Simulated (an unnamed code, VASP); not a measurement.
# Two plane-wave programs on Li

The input INCAR:

```
SYSTEM = Li
PREC = Accurate ; ENCUT = 600
EDIFF = 1E-6 ; ISMEAR = -1
SIGMA = 0.05 ; LREAL = .FALSE.
LASPH = .TRUE. ; NELM = 60
ALGO = Normal ; ISIF = 3
LWAVE = .FALSE. ; LCHARG = .FALSE.
GGA = RP ; IVDW = 12
IBRION = 2 ; NSW = 60
EDIFFG = -0.01
```

Contents of KPOINTS:

```
Automatic mesh
0
G
  11 11 11
  0 0 0
```

POSCAR

```
Li
1.0
   -1.7546500000      1.7546500000      1.7546500000
    1.7546500000     -1.7546500000      1.7546500000
    1.7546500000      1.7546500000     -1.7546500000
Li
1
Direct
    0.0000000000      0.0000000000      0.0000000000
```

File input.yaml:

```yaml
crystal:
  lattice:
    - [-1.75465, 1.75465, 1.75465]
    - [1.75465, -1.75465, 1.75465]
    - [1.75465, 1.75465, -1.75465]
  atoms:
    - { symbol: Li, position: [0.0, 0.0, 0.0] }
hamiltonian:
  xc: rpbe
  pseudopotentials: { kind: paw }
  dispersion: d3bj
kpoints:
  mp_grid: { grid: [11, 11, 11] }
scf:
  occupations: { method: fermi_dirac, width: 0.05 }
output:
  forces: true
  stress: true
relax:
  f_tol: 0.01
  max_steps: 40
  cell: { stress_tol: 0.05 }
```

Alike in both runs: task relaxation of cell and atoms; functional RPBE; dispersion D3(BJ); k mesh 11 × 11 × 11; occupations fermi-dirac, width 0.05 eV; no spin polarisation.

```csv
,VASP,unnamed code
version,VASP 6.6.1,unnamed code
potentials or method,"VASP PAW PBE potentials, release 64 (Li_sv)",unnamed-code PAW
plane-wave cutoff (eV),600,420
valence electrons in the cell,3,3
```

```tsv
	VASP	unnamed code	unnamed code less VASP
relaxed volume (Å³/atom)	11.94	11.93	-0.005
relaxed cell length with the largest relative difference (Å)	2.494	2.493	-0.0003
energy change over the relaxation (meV/atom)	-393	-377	+15.6
```

Caveats: the volume moved by over 15 %; the volume moved by -45 % from the deposited cell, more than functionals usually miss; the cutoff is under 1.25 times the usual one of these potentials, so pressure, stress and relaxed cells hold a basis-set (Pulay) error (VASP); the PAW data sets were made with another functional, which shifts forces and pressure a little (VASP); pairwise dispersion overbinds metals, which lowers pressure and volume (VASP); the potentials were made for another functional, which shifts forces and pressure (unnamed code); the plane-wave basis is chosen anew once the cell has moved, so the energies of steps on either side of that aren't comparable (unnamed code).

How long it took:

- unnamed code: 3.2 s of wall time on 2 threads of an Intel Xeon at 2.7 GHz, started by `dft run input.yaml --threads 2 --pin off --max-ram 5632MiB --backend cpu --events-out ev --progress --plain --runs-dir out`.

Each run was timed once on a host shared with other jobs, which can slow it. The unnamed code's time covers its whole relaxation, of 7 steps. The unnamed code was a development build. These times show the scale of the cost.
